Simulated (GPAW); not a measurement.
## InAs: band structure with BLYP

The system is InAs.

```
CELL_PARAMETERS angstrom
4.31140 0.00000 0.00000
-2.15570 3.73378 0.00000
0.00000 0.00000 7.08879
ATOMIC_POSITIONS crystal
In 0.33333 0.66667 0.00059
In 0.66667 0.33333 0.50059
As 0.33333 0.66667 0.37491
As 0.66667 0.33333 0.87491
```

Measurements of this composition are mostly on another form, of space group No. 216.

```
Program             : GPAW 26.7.0
Task                : band structure
Functional          : BLYP
Potentials or basis : PAW data sets generated in the run's folder for this functional
Cutoff              : 600 eV
Basis               : pw
k mesh              : 7 × 7 × 4
Occupations         : fermi-dirac, width 0.05 eV
Spin                : no spin polarisation
Eigensolver         : davidson
Maxiter             : 150
Band path           : GMKGALHA,LM,KH
Band points         : 100
```

```
Pressure                : 4.7 GPa
Largest force           : 0.017 eV/Å
Band gap along the path : none (metal or under the smearing width)
```

Forces in eV/Å, atoms in the order of the input:
```
In   0.000  0.000  0.017
In   0.000  0.000  0.017
As   0.000  0.000 -0.017
As   0.000  0.000 -0.017
```

Levels at the corners of the path, in eV from the Fermi level:
```
point  band 16  band 17  band 18  band 19  band 20  band 21
    Γ    -0.51    -0.12    -0.02    -0.02     0.62     3.71
    M    -2.25    -1.87    -1.01     1.66     1.96     3.67
    K    -2.45    -2.45    -2.23     2.68     3.89     3.89
    Γ    -0.51    -0.12    -0.02    -0.02     0.62     3.71
    A    -0.58    -0.58    -0.58     1.13     1.13     4.37
    L    -1.82    -1.72    -1.72     1.37     1.37     3.21
    H    -3.07    -1.45    -1.45     2.08     2.08     4.67
    A    -0.58    -0.58    -0.58     1.13     1.13     4.37
    L    -1.82    -1.72    -1.72     1.37     1.37     3.21
    M    -2.25    -1.87    -1.01     1.66     1.96     3.67
    K    -2.45    -2.45    -2.23     2.68     3.89     3.89
    H    -3.07    -1.45    -1.45     2.08     2.08     4.67
```

Wall time 3.3 min on 1 thread of Arm Neoverse V2, with other jobs on the host, peak memory 0.68 GiB.

Caveat: spin-orbit coupling is left out, which moves the levels of the heavy elements; this crystal is a semiconductor, whose small gap the functional closes, so the metal is an error of the method.
